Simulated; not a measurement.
**ThS: levels along high-symmetry lines**

```
Th S
1.0
     0.00000    2.84100    2.84100
     2.84100    0.00000    2.84100
     2.84100    2.84100    0.00000
Th S
1 1
Direct
  0.00000 0.00000 0.00000
  0.50000 0.50000 0.50000
```

Atoms are numbered in the order listed.

The cell is COD entry 9008744, as deposited and not checked against the literature; nothing was relaxed.

No spin–orbit coupling, which matters for the heavy atoms here.

Level of theory: DFT, PBE, all-electron LAPW, scalar-relativistic.

Sampling and basis: a Γ-centred 7×7×7 k mesh, Fermi–Dirac smearing of 0.03 eV, basis error target 1 meV/atom, no spin polarisation.

Points in fractions of the reciprocal vectors of this cell: Γ (0, 0, 0), X (0.5, 0, 0.5), U (0.625, 0.25, 0.625), K (0.375, 0.375, 0.75), L (0.5, 0.5, 0.5), W (0.5, 0.25, 0.75). The path joins them by straight lines in the order Γ–X–U–K–Γ–L–W–X; legs that retrace an earlier one aren't tabulated. Energies are in eV from the Fermi level.

Task: Is there a gap?

Result: none: bands cross the Fermi level, a metal.

Task: List the levels between -5 and 0.5 eV at the symmetry points.

Result: 
Γ: -4.25 (×3), -0.63 (×3)
X: -3.99 (×2), -3.89, -3.02
U: -4.87, -4.12, -1.56
K: -4.87, -4.12, -1.56
L: 0.39
W: -4.22 (×2), -0.51 (×2)

The run behind this (2 atoms in its input) took 6 s of wall time on one thread (processor not recorded). The program was a development build.
